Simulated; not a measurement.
**HgBr, one cell by several methods**

```xyz
4
Lattice="-2.3300 2.3300 5.5600 2.3300 -2.3300 5.5600 2.3300 2.3300 -5.5600" Properties=species:S:1:pos:R:3 pbc="T T T"
Hg    0.0000    0.0000    1.2010
Hg    0.0000    0.0000    9.9190
Br    0.0000    0.0000    3.9810
Br    0.0000    0.0000    7.1390
```

Atoms are numbered in the order listed.

The geometry is COD entry 1011070, unchecked; take it as a test cell. It is an old determination, and later ones may differ.

Spin–orbit coupling is left out, though it moves levels of the heavy atoms by tenths of an eV or more.

All numbers are computed: DFT, PBE, PAW with the program's default frozen-core files, scalar-relativistic; DFT, PBE, all-electron PAW with datasets made for the crystal, scalar-relativistic; DFT, PBE, all-electron LAPW, scalar-relativistic.

For PAW: a Γ-centred 7×7×7 k mesh, Fermi–Dirac smearing of 0.02 eV, cutoff 420 eV, no spin polarisation. The crystal-made all-electron datasets (AE datasets) take a cutoff of 340 eV at this cell. LAPW targets a basis error of 1 meV/atom. The runs share mesh, smearing and spin set-up. Plane-wave (PAW) pressures include the program's estimate of the Pulay term.

Stress and pressure are positive in compression.

Levels count from the top of the valence band.

```json
{"quantity": "pressure (GPa)", "PAW": "2.99", "AE datasets": "3.00", "LAPW": "3.00"}
{"quantity": "stress xx (GPa)", "PAW": "0.96", "AE datasets": "0.95", "LAPW": "0.95"}
{"quantity": "stress zz (GPa)", "PAW": "7.06", "AE datasets": "7.08", "LAPW": "7.08"}
{"quantity": "force on Hg1, z (eV/Å)", "PAW": "3.592", "AE datasets": "3.603", "LAPW": "3.600"}
{"quantity": "force on Br3, z (eV/Å)", "PAW": "-1.045", "AE datasets": "-1.046", "LAPW": "-1.047"}
{"quantity": "band gap (eV)", "PAW": "1.437", "AE datasets": "1.440", "LAPW": "1.440"}
{"quantity": "highest filled level at N (eV)", "PAW": "-0.005", "AE datasets": "-0.005", "LAPW": "-0.005"}
{"quantity": "lowest empty level at N (eV)", "PAW": "2.719", "AE datasets": "2.721", "LAPW": "2.721"}
{"quantity": "highest filled level at Γ (eV)", "PAW": "-1.400", "AE datasets": "-1.400", "LAPW": "-1.400"}
{"quantity": "lowest empty level at Γ (eV)", "PAW": "2.723", "AE datasets": "2.724", "LAPW": "2.723"}
{"quantity": "highest filled level at P (eV)", "PAW": "-0.613", "AE datasets": "-0.612", "LAPW": "-0.612"}
{"quantity": "lowest empty level at P (eV)", "PAW": "1.678", "AE datasets": "1.680", "LAPW": "1.680"}
```

PAW's pressure differs from the LAPW value by about 0.01 GPa or less. Datasets made for the crystal and LAPW share parts of one code, so their agreement isn't an independent check.

Timing: 3 timed runs behind this (inputs of 4 atoms) took 49 s to 5.1 min of wall time each, on one thread (processor not recorded). Launch command: `dft run input.yaml --threads 1 --pin off --max-ram 3072MiB --backend cpu --events-out ev --progress --plain --runs-dir out`. The program was a development build.
